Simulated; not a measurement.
**Ba3V2O8 — quadrupolar parameters**

The cell is an entry of the Crystallography Open Database (COD).

```cif
data_structure
_symmetry_space_group_name_H-M 'P 1'
_symmetry_Int_Tables_number 1
_cell_length_a 7.8553
_cell_length_b 7.8553
_cell_length_c 7.8553
_cell_angle_alpha 43.121
_cell_angle_beta 43.121
_cell_angle_gamma 43.121
_cell_volume 205.32
loop_
_atom_site_label
_atom_site_type_symbol
_atom_site_fract_x
_atom_site_fract_y
_atom_site_fract_z
_atom_site_occupancy
Ba1 Ba 0.00000 0.00000 0.00000 1
Ba2 Ba 0.79486 0.79486 0.79486 1
Ba3 Ba 0.20514 0.20514 0.20514 1
V4 V 0.40732 0.40732 0.40732 1
V5 V 0.59268 0.59268 0.59268 1
O6 O 0.75781 0.27291 0.27291 1
O7 O 0.27291 0.75781 0.27291 1
O8 O 0.27291 0.27291 0.75781 1
O9 O 0.72710 0.72710 0.24219 1
O10 O 0.72710 0.24219 0.72710 1
O11 O 0.24219 0.72710 0.72710 1
O12 O 0.32819 0.32819 0.32819 1
O13 O 0.67181 0.67181 0.67181 1
```

Atom numbers follow the list; atoms alike are taken as one site, whose name carries the number of the first.

Method: Kohn–Sham DFT, PBE, plane waves and PAW, scalar-relativistic, 420 eV cutoff, Γ-centred 5×5×5 k-points, Fermi–Dirac smearing 0.02 eV.

C_Q = eQV_zz/h, which is 24.18 MHz for Q = 1 b and V_zz = 10²¹ V/m²; η = (V_xx − V_yy)/V_zz.

137Ba: I = 3/2, Q = 236.0 mb; V-51: I = 7/2, Q = -52.00 mb; ¹⁷O: I = 5/2, Q = -25.58 mb. Nuclear quadrupole moments: year-2017 set (Pyykkö).

| site | atoms (order as listed) | first shell | V_xx, V_yy, V_zz (10²¹ V/m²) | η | C_Q (MHz) |
| --- | --- | --- | --- | --- | --- |
| Ba1 | 1 | 6 O at 2.76 Å | 10.09, 10.09, -20.2 | 0.00 | -115 |
| Ba2 | 2, 3 | 10 O at 2.63–2.94 Å | 4.72, 4.72, -9.44 | 0.00 | -53.9 |
| V | 4, 5 | 4 O at 1.69–1.72 Å | 0.56, 0.56, -1.12 | 0.00 | 1.41 |
| O6 | 6, 7, 8, 9, 10, 11 | 1 V at 1.72 Å; also 4 Ba at 2.76–2.94 Å | 0.85, 0.96, -1.81 | 0.06 | 1.12 |
| O12 | 12, 13 | 1 V at 1.69 Å; also 4 Ba at 2.63–3.34 Å | -0.21, -0.21, 0.42 | 0.00 | -0.257 |

An axis of threefold or higher order runs through Ba1, Ba2, V and O12, so V_zz lies along it and η is zero.

The largest force is 0.7 eV/Å, so the atoms aren't at the calculated equilibrium and relaxing them would move these values. Without spin–orbit coupling (the program notes it for Ba) the gradients can shift by some per cent, and by up to a factor of two, as the program warns.

Timing: the run behind this (13 atoms in its input) took 13 s of wall time on one thread of Intel Xeon 6975P-C (Granite Rapids). The command was `dft run input.yaml --threads 1 --pin off --max-ram 2560MiB --backend cpu --events-out ev --progress --plain --runs-dir out`. The host was shared, and the program was a development build.
